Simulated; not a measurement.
# Where the states of LiB lie

Space group P6_3/mmc (No. 194). a = 4.010 Å, b = 4.010 Å, c = 3.095 Å, α = 90.00°, β = 90.00°, γ = 120.00°
| atom | site | symmetry | x | y | z |
| --- | --- | --- | --- | --- | --- |
| Li | 2c | -6m2 | 0.3333 | 0.6667 | 0.2500 |
| B | 2b | -6m2 | 0.0000 | 0.0000 | 0.2500 |

The runs use the primitive cell with vectors (4.010, 0.000, 0.000), (-2.005, 3.473, 0.000), (0.000, 0.000, 3.095) Å, to which the k mesh refers.

The cell is the one relaxed in the Materials Project (mp-1001835), not relaxed further here; entries there can be hypothetical.

The calculation used DFT, PBEsol, all-electron LAPW, scalar-relativistic.

Settings: a Γ-centred 11×11×12 k mesh, Fermi–Dirac smearing of 0.08 eV, basis error target 1 meV/atom, no spin polarisation.

States per eV and cell, averaged over 0.4 eV, from -10.6 to 2.8 eV, with energies (bin centres) from the Fermi level; empty bins are left out. 

```json
{"E (eV)": "-10.5", "total": "0.01"}
{"E (eV)": "-10.1", "total": "0.63"}
{"E (eV)": "-9.7", "total": "1.43"}
{"E (eV)": "-9.3", "total": "0.81"}
{"E (eV)": "-8.9", "total": "0.63"}
{"E (eV)": "-8.5", "total": "0.54"}
{"E (eV)": "-8.1", "total": "0.49"}
{"E (eV)": "-7.7", "total": "0.46"}
{"E (eV)": "-7.3", "total": "0.42"}
{"E (eV)": "-6.9", "total": "0.41"}
{"E (eV)": "-6.5", "total": "0.40"}
{"E (eV)": "-6.1", "total": "0.39"}
{"E (eV)": "-5.7", "total": "0.40"}
{"E (eV)": "-5.3", "total": "0.40"}
{"E (eV)": "-4.9", "total": "0.52"}
{"E (eV)": "-4.5", "total": "1.23"}
{"E (eV)": "-4.1", "total": "1.19"}
{"E (eV)": "-3.7", "total": "1.97"}
{"E (eV)": "-3.3", "total": "1.40"}
{"E (eV)": "-2.9", "total": "1.28"}
{"E (eV)": "-2.5", "total": "1.20"}
{"E (eV)": "-2.1", "total": "0.98"}
{"E (eV)": "-1.7", "total": "0.95"}
{"E (eV)": "-1.3", "total": "0.75"}
{"E (eV)": "-0.9", "total": "0.51"}
{"E (eV)": "-0.5", "total": "0.30"}
{"E (eV)": "-0.1", "total": "0.29"}
{"E (eV)": "0.3", "total": "0.74"}
{"E (eV)": "0.7", "total": "0.61"}
{"E (eV)": "1.1", "total": "0.59"}
{"E (eV)": "1.5", "total": "0.56"}
{"E (eV)": "1.9", "total": "0.53"}
{"E (eV)": "2.3", "total": "0.55"}
{"E (eV)": "2.7", "total": "0.64"}
```

Time and hardware: the run behind this (4 atoms in its input) needed 26 s (wall time) on one thread (processor not recorded). The program was a development build.
